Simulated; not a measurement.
K₂Se, one cell by several methods

```xyz
3
Lattice="0.0000 3.8380 3.8380 3.8380 0.0000 3.8380 3.8380 3.8380 0.0000" Properties=species:S:1:pos:R:3 pbc="T T T"
K     1.9190    1.9190    1.9190
K     5.7570    5.7570    5.7570
Se    0.0000    0.0000    0.0000
```

Atoms are numbered in the order listed.

The cell is COD entry 1011376, as deposited and not checked against the literature; nothing was relaxed.

Methods: DFT, PBE, PAW with the program's default frozen-core files, scalar-relativistic; DFT, PBE, all-electron LAPW, scalar-relativistic.

For PAW: a Γ-centred 6×6×6 k mesh, Fermi–Dirac smearing of 0.03 eV, cutoff 420 eV, no spin polarisation. LAPW targets a basis error of 1 meV/atom. The runs share mesh, smearing and spin set-up. Plane-wave (PAW) pressures include the program's estimate of the Pulay term.

Stress and pressure are positive in compression.

Levels count from the top of the valence band.

PAW results:

```
                      quantity     PAW
                pressure (GPa)    0.46
                 band gap (eV)   2.153
highest filled level at X (eV)   0.000
  lowest empty level at X (eV)   3.374
highest filled level at Γ (eV)  -0.135
  lowest empty level at Γ (eV)   2.153
```

(1) What does LAPW (all electrons) give for the same quantities?

Answers

(1) 
```csv
quantity,LAPW
pressure (GPa),0.46
band gap (eV),2.152
highest filled level at X (eV),0.000
lowest empty level at X (eV),3.374
highest filled level at Γ (eV),-0.135
lowest empty level at Γ (eV),2.152
```

Timing: of two timed runs behind this (inputs of 3 atoms), the shorter took 17 s of wall time and the longer 19 s, on one thread of Arm Neoverse V2. Launch command: `dft run input.yaml --threads 1 --pin off --max-ram 4096MiB --backend cpu --events-out ev --progress --plain --runs-dir out`. The hosts were shared with other jobs. The program was a development build.
